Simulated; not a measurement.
# Density of states of Sc3InB

```yaml
crystal:
  lattice:
    - [4.56000, 0.00000, 0.00000]
    - [0.00000, 4.56000, 0.00000]
    - [0.00000, 0.00000, 4.56000]
  atoms:
    - { symbol: Sc, position: [0.00000, 0.50000, 0.50000] }
    - { symbol: Sc, position: [0.50000, 0.00000, 0.50000] }
    - { symbol: Sc, position: [0.50000, 0.50000, 0.00000] }
    - { symbol: In, position: [0.00000, 0.00000, 0.00000] }
    - { symbol: B, position: [0.50000, 0.50000, 0.50000] }
```

The geometry is COD entry 1511189, unchecked; take it as a test cell.

Spin polarisation is left out, and whether a magnetic state lies lower isn't shown here.

Spin–orbit coupling is left out, though it moves levels of the heavy atoms by tenths of an eV or more.

Computed with an electronic-structure code, DFT, PBE, all-electron LAPW, scalar-relativistic.

The runs use a Γ-centred 6×6×6 k mesh, Fermi–Dirac smearing of 0.03 eV, basis error target 1 meV/atom, no spin polarisation.

Which of the resolved shells contributes most within 0.3 eV of the Fermi level?

Sc 3d, with 60 % of all states there; In 5p follows with 24 %.

Where is the centre of the filled Sc 3d states between -14 eV and the top of the filled states?

-1.39 eV from the Fermi level.

Tabulate the density of states.

States per eV and cell, averaged over 0.6 eV, from -7.6 to 1.2 eV, with energies (bin centres) from the Fermi level; empty bins are left out. The partial columns, the largest 5 alone, are projections on Löwdin-orthogonalised atomic shells (those that the program's projection atoms carry: the occupied ones and, for some elements, an empty d or f shell; other empty shells have no column), summed over atoms of an element. Weights on diffuse s and p shells depend on that basis and aren't pure angular character.
```json
{"E (eV)": "-7.4", "total": "0.13", "Sc 3d": "0.01", "B 2p": "0.00", "In 5p": "0.00", "Sc 4s": "0.07", "In 5s": "0.01"}
{"E (eV)": "-6.8", "total": "0.58", "Sc 3d": "0.05", "B 2p": "0.01", "In 5p": "0.03", "Sc 4s": "0.25", "In 5s": "0.06"}
{"E (eV)": "-6.2", "total": "1.14", "Sc 3d": "0.14", "B 2p": "0.02", "In 5p": "0.07", "Sc 4s": "0.37", "In 5s": "0.08"}
{"E (eV)": "-5.6", "total": "1.07", "Sc 3d": "0.15", "B 2p": "0.02", "In 5p": "0.05", "Sc 4s": "0.26", "In 5s": "0.05"}
{"E (eV)": "-5.0", "total": "3.17", "Sc 3d": "0.67", "B 2p": "0.10", "In 5p": "0.05", "Sc 4s": "0.34", "In 5s": "1.41"}
{"E (eV)": "-4.4", "total": "0.57", "Sc 3d": "0.14", "B 2p": "0.01", "In 5p": "0.01", "Sc 4s": "0.02", "In 5s": "0.32"}
{"E (eV)": "-2.6", "total": "2.02", "Sc 3d": "0.58", "B 2p": "0.61", "In 5p": "0.42", "Sc 4s": "0.26", "In 5s": "0.03"}
{"E (eV)": "-2.0", "total": "2.90", "Sc 3d": "0.94", "B 2p": "0.72", "In 5p": "0.68", "Sc 4s": "0.30", "In 5s": "0.05"}
{"E (eV)": "-1.4", "total": "2.12", "Sc 3d": "0.83", "B 2p": "0.62", "In 5p": "0.36", "Sc 4s": "0.13", "In 5s": "0.07"}
{"E (eV)": "-0.8", "total": "4.58", "Sc 3d": "1.89", "B 2p": "1.23", "In 5p": "1.11", "Sc 4s": "0.16", "In 5s": "0.04"}
{"E (eV)": "-0.2", "total": "7.63", "Sc 3d": "4.09", "B 2p": "1.31", "In 5p": "1.95", "Sc 4s": "0.07", "In 5s": "0.01"}
{"E (eV)": "0.4", "total": "1.13", "Sc 3d": "0.89", "B 2p": "0.13", "In 5p": "0.07", "Sc 4s": "0.01", "In 5s": "0.00"}
{"E (eV)": "1.0", "total": "2.70", "Sc 3d": "2.47", "B 2p": "0.09", "In 5p": "0.02", "Sc 4s": "0.02", "In 5s": "0.00"}
```

The run behind this (5 atoms in its input) took 16 s (wall time) on 2 threads (processor not recorded). The program was a development build.
